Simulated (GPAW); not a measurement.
# Equation of state of Ta3W under PBEsol

The structure is cubic, space group Fm-3m (No. 225). Conventional cell: a = 6.534 Å, b = 6.534 Å, c = 6.534 Å, α = 90.00°, β = 90.00°, γ = 90.00°. Around W (site symmetry m-3m) lie 8 Ta at 2.83 Å. Ta (site symmetry m-3m) is surrounded by 8 Ta at 2.83 Å. Ta (site symmetry -43m) has 4 W at 2.83 Å and 4 Ta at 2.83 Å as nearest neighbours.

The cell comes from a database or a generator and needn't be the stable form of this composition.

The cell was scaled at fixed shape and fractions and run with GPAW, PAW data sets generated for this functional, cutoff 600 eV; PBEsol, k mesh 7 × 7 × 7 on the cell of 4 atoms, fermi-dirac occupations of 0.05 eV, no spin polarisation, no spin-orbit coupling. Energies are those that the program minimises, any entropy of the smearing included. For a metal such a mesh isn't converged to the digits shown.

```csv
V (Å³/atom),energy over the lowest row (meV/atom)
16.3913,21.37
16.7401,?
17.0888,0.00
17.4376,5.52
17.7863,20.59
18.1351,44.33
18.4838,75.93
```

Question: Fit the third-order Birch-Murnaghan form, give V0, B0 and B′, and predict the energy left open.

Answer: With y = (V0/V)^(2/3), E = E0 + (9 V0 B0/16) [(y - 1)³ B′ + (y - 1)² (6 - 4y)]. Least squares through the rows shown give V0 = 17.0732 Å³/atom, E0 = -0.02 meV, B0 = 236.3 GPa (1 eV/Å³ = 160.218 GPa) and B′ = 3.64, with a largest miss of 0.02 meV. At V = 16.7401 the form with these constants gives 4.92 meV; the run gave 4.95 meV an atom.

Time and hardware: the PBEsol equation of state behind this (4 atoms in its input) took 5.6 min of wall time on one thread of Arm Neoverse V2. The host was shared with other jobs.
